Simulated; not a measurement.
A first try at a projected density of states of WN₂, space group C2/m, using the program through its Python package.

`pdos_wn2.py`
```python
import logging
import sys

import dft as az
import numpy as np
from pymatgen.core import Lattice, Structure
from pymatgen.io.ase import AseAtomsAdaptor

logging.basicConfig(stream=sys.stdout, format="%(levelname)s %(message)s")
logger = logging.getLogger("run")
logger.setLevel(logging.INFO)

XC = "lda"
CUTOFF_EV = 510
KGRID = (6, 6, 6)
FILLING = "fixed"
EXTRA_BANDS = 18

pmg_structure = Structure(
    Lattice([(5.425937, -1.913039, 0.0), (5.425937, 1.913039, 0.0), (-1.409664, 0.0, 3.692318)]),
    ["W", "W", "N", "N", "N", "N"],
    [
        (0.378137, 0.378137, 0.662174),
        (0.621863, 0.621863, 0.337826),
        (0.171887, 0.171887, 0.426928),
        (0.828113, 0.828113, 0.573072),
        (0.419444, 0.419444, 0.171061),
        (0.580556, 0.580556, 0.828939),
    ],
)
system = az.Crystal.from_ase(AseAtomsAdaptor.get_atoms(pmg_structure))

calc = (
    system.calculation()
    .functional(XC)
    .basis(CUTOFF_EV)
    .kpoints(*KGRID)
    .occupations(FILLING)
    .scf(extra_bands=EXTRA_BANDS)
    .density_of_states(projected=True, energy_step=0.1)
)
def show(event):
    row = event["data"]
    if event["event"] == "scf_iter" and row.get("harris_foulkes_ev") is not None:
        logger.info(f"  iteration {row['iter']:3d}  Harris-Foulkes {row['harris_foulkes_ev']:.5f} eV  residual {row['dr2_ev']:.2e}")


done = calc.session().plan().execute(on_event=show)
rep = done.report

dos = done.density_of_states()
energy = np.asarray(dos.energies_ev) - dos.fermi_ev
curves = {}
for site in done.projected_density_of_states().sites:
    for shell in site.shells:
        weight = sum(np.sum(curve.g_bin_mean_per_ev, axis=0) for curve in shell.curves)
        name = f"{site.species} {shell.label}"
        curves[name] = curves.get(name, 0) + weight

step = energy[1] - energy[0]
windows = [(-10, -5), (-5, 0), (0, 4)]
print("states by shell in windows of E - E_F (eV):", windows)
for name, g in curves.items():
    print(f"{name:8s}", " ".join(f"{step * g[(energy >= a) & (energy < b)].sum():8.3f}" for a, b in windows))
filled = (energy < 0) & (energy > -10)
for name, g in curves.items():
    if g[filled].sum() * step > 0.5:
        logger.info(f"centre of {name}: {np.average(energy[filled], weights=g[filled]):.2f} eV")
```

Running `python pdos_wn2.py` prints:
```text
INFO   iteration   1  Harris-Foulkes -21756.34216 eV  residual 4.45e-02
RunWarning: iter 1: σ=0 fill of 24 bands saw a band overlap (occupied 10.6886 eV > unoccupied 10.4495 eV) — on an unconverged iterate often a transient of an unconverged empty band; one that stands [...]
INFO   iteration   2  Harris-Foulkes -21756.33684 eV  residual 1.91e-02
INFO   iteration   3  Harris-Foulkes -21756.33436 eV  residual 7.89e-03
INFO   iteration   4  Harris-Foulkes -21756.33326 eV  residual 5.91e-04
INFO   iteration   5  Harris-Foulkes -21756.33318 eV  residual 9.91e-05
INFO   iteration   6  Harris-Foulkes -21756.33318 eV  residual 8.57e-06
INFO   iteration   7  Harris-Foulkes -21756.33318 eV  residual 3.24e-06
INFO   iteration   8  Harris-Foulkes -21756.33318 eV  residual 8.74e-08
RunWarning: the bands overlap at the fill by count (24 filled at each k-point of a channel): the highest filled level, 10.615214 eV at k-index 13, stands 0.2014 eV over the lowest empty one, [...]
states by shell in windows of E - E_F (eV): [(-10, -5), (-5, 0), (0, 4)]
W 5S        0.025    0.019    0.002
W 6S        0.181    0.192    0.122
W 5P        0.050    0.132    0.019
W 5D        2.610    4.195    6.423
N 2S        0.090    0.397    0.239
N 2P        3.724   12.194    2.961
INFO centre of W 5D: -4.16 eV
INFO centre of N 2P: -3.22 eV
```
(Warnings from the package without file and line, shortened.)

No error stopped it. What is wrong with the input all the same?

The fault: fixed occupations, though the bands overlap at this level of theory. The correction:

The script, `pdos_wn2.py`:
```python
import logging
import sys

import dft as az
import numpy as np
from pymatgen.core import Lattice, Structure
from pymatgen.io.ase import AseAtomsAdaptor

logging.basicConfig(stream=sys.stdout, format="%(levelname)s %(message)s")
logger = logging.getLogger("run")
logger.setLevel(logging.INFO)

XC = "lda"
CUTOFF_EV = 510
KGRID = (6, 6, 6)
FILLING = "fermi_dirac"
SIGMA = 0.1
EXTRA_BANDS = 18

pmg_structure = Structure(
    Lattice([(5.425937, -1.913039, 0.0), (5.425937, 1.913039, 0.0), (-1.409664, 0.0, 3.692318)]),
    ["W", "W", "N", "N", "N", "N"],
    [
        (0.378137, 0.378137, 0.662174),
        (0.621863, 0.621863, 0.337826),
        (0.171887, 0.171887, 0.426928),
        (0.828113, 0.828113, 0.573072),
        (0.419444, 0.419444, 0.171061),
        (0.580556, 0.580556, 0.828939),
    ],
)
system = az.Crystal.from_ase(AseAtomsAdaptor.get_atoms(pmg_structure))

calc = (
    system.calculation()
    .functional(XC)
    .basis(CUTOFF_EV)
    .kpoints(*KGRID)
    .occupations(FILLING, width=SIGMA)
    .scf(extra_bands=EXTRA_BANDS)
    .density_of_states(projected=True, energy_step=0.1)
)
def show(event):
    row = event["data"]
    if event["event"] == "scf_iter" and row.get("harris_foulkes_ev") is not None:
        logger.info(f"  iteration {row['iter']:3d}  Harris-Foulkes {row['harris_foulkes_ev']:.5f} eV  residual {row['dr2_ev']:.2e}")


done = calc.session().plan().execute(on_event=show)
rep = done.report

dos = done.density_of_states()
energy = np.asarray(dos.energies_ev) - dos.fermi_ev
curves = {}
for site in done.projected_density_of_states().sites:
    for shell in site.shells:
        weight = sum(np.sum(curve.g_bin_mean_per_ev, axis=0) for curve in shell.curves)
        name = f"{site.species} {shell.label}"
        curves[name] = curves.get(name, 0) + weight

step = energy[1] - energy[0]
windows = [(-10, -5), (-5, 0), (0, 4)]
print("states by shell in windows of E - E_F (eV):", windows)
for name, g in curves.items():
    print(f"{name:8s}", " ".join(f"{step * g[(energy >= a) & (energy < b)].sum():8.3f}" for a, b in windows))
filled = (energy < 0) & (energy > -10)
for name, g in curves.items():
    if g[filled].sum() * step > 0.5:
        logger.info(f"centre of {name}: {np.average(energy[filled], weights=g[filled]):.2f} eV")
```

After the fix:

Output of `python pdos_wn2.py`:
```text
INFO   iteration   1  Harris-Foulkes -21756.35947 eV  residual 5.38e-02
INFO   iteration   2  Harris-Foulkes -21756.35159 eV  residual 1.05e-02
INFO   iteration   3  Harris-Foulkes -21756.34998 eV  residual 3.80e-03
INFO   iteration   4  Harris-Foulkes -21756.34915 eV  residual 2.37e-04
INFO   iteration   5  Harris-Foulkes -21756.34916 eV  residual 5.78e-05
INFO   iteration   6  Harris-Foulkes -21756.34915 eV  residual 8.93e-06
INFO   iteration   7  Harris-Foulkes -21756.34915 eV  residual 5.50e-07
INFO   iteration   8  Harris-Foulkes -21756.34915 eV  residual 5.00e-08
states by shell in windows of E - E_F (eV): [(-10, -5), (-5, 0), (0, 4)]
W 5S        0.026    0.019    0.002
W 6S        0.186    0.187    0.124
W 5P        0.054    0.128    0.020
W 5D        2.812    3.975    6.605
N 2S        0.095    0.391    0.246
N 2P        4.029   11.916    3.092
INFO centre of W 5D: -4.20 eV
INFO centre of N 2P: -3.26 eV
```

Notes:
- Absolute energies stand on the zero of these potentials, so only differences at equal settings mean something. A total without «per atom» is that of the whole cell that was run.
- No spin polarisation was allowed.
- For a metal this k-point mesh is coarse: on a finer one energies can move by several to tens of meV an atom and pressures by half a GPa or more, differences at one mesh by less.
- Spin-orbit coupling, which matters for elements this heavy, is left out.
- The structure comes from a database of computed cells and needn't be a stable or known phase.
- Curves are summed over the cell's atoms. Only shells that the potentials hold have channels, so projections don't add up to the total, least of all where a shell is missing (p of most metals); heights and places of peaks move with the mesh.
- The density of states is complete only as far up as bands were computed.
- A band centre counts only the states inside the window taken.
- It ran for 14 s on 1 thread of Arm Neoverse V2, on a shared host, peak memory 0.58 GiB.
